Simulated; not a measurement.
Crystal: CaMn2P2.

```
CELL_PARAMETERS angstrom
3.79455 0.00000 0.00000
-1.89728 3.28618 0.00000
0.00000 0.00000 6.78174
ATOMIC_POSITIONS crystal
Mn 0.66667 0.33333 0.38335
Mn 0.33333 0.66667 0.61665
Ca 0.00000 0.00000 0.00000
P 0.33333 0.66667 0.28199
P 0.66667 0.33333 0.71801
```

The cell is a database's computed one.

- Program: an electronic-structure code
- Task: relaxation of cell and atoms
- Functional: PBE
- Dispersion: D4
- Potentials or basis: built-in PAW
- Cutoff: 420 eV (not typed: the program's choice for these potentials)
- k mesh: 8 × 8 × 4
- Occupations: fermi-dirac, width 0.05 eV
- Spin: collinear spin, ferromagnetic start
- Starting moments: [4.0, 4.0, 0.0, 0.0, 0.0] μB

At the start: volume 16.91 Å³/atom.

Problem. How do energy, volume and symmetry change on relaxing?

Solution. It ends after 5 steps and the volume is 16.29 Å³/atom (-3.7 %); space group P-3m1 (No. 164, to 0.05 Å); moment 3.63 μB per cell.

Step by step:
| step | energy change (eV) | largest force (eV/Å) | volume (Å³) |
| --- | --- | --- | --- |
| 1 | 0.0000 | 0.0719 | 84.57 |
| 2 | -0.0256 | 0.2418 | 81.47 |
| 3 | -0.0344 | 0.0386 | 81.46 |
| 4 | -0.0347 | 0.0074 | 81.46 |
| 5 | -0.0343 | 0.0075 | 81.46 |

Final structure:
```
Mn Ca P
1.0
     3.74625    0.00000    0.00000
    -1.87313    3.24435    0.00000
     0.00000    0.00000    6.70206
Mn Ca P
2 1 2
Cartesian
  1.8731 1.0814 2.5713
  0.0000 2.1629 4.1308
  0.0000 0.0000 0.0000
  0.0000 2.1629 1.8798
  1.8731 1.0814 4.8222
```

Caveat: the plane-wave basis is chosen anew once the cell has moved, so the energies of steps on either side of that aren't comparable; only a ferromagnetic start was run, and an antiferromagnetic order may lie lower in energy.

Time and hardware: the PBE+D4 cell relaxation behind this (5 atoms in its input) took 68 s (wall time) on 2 threads of Intel Xeon at 2.5 GHz (Skylake/Cascade Lake), with a peak memory of 0.52 GiB. Command: `dft run input.yaml --threads 2 --pin off --max-ram 5632MiB --backend cpu --events-out ev --progress --plain --runs-dir out`. The host was shared, so the time is rough. The program was a development build.
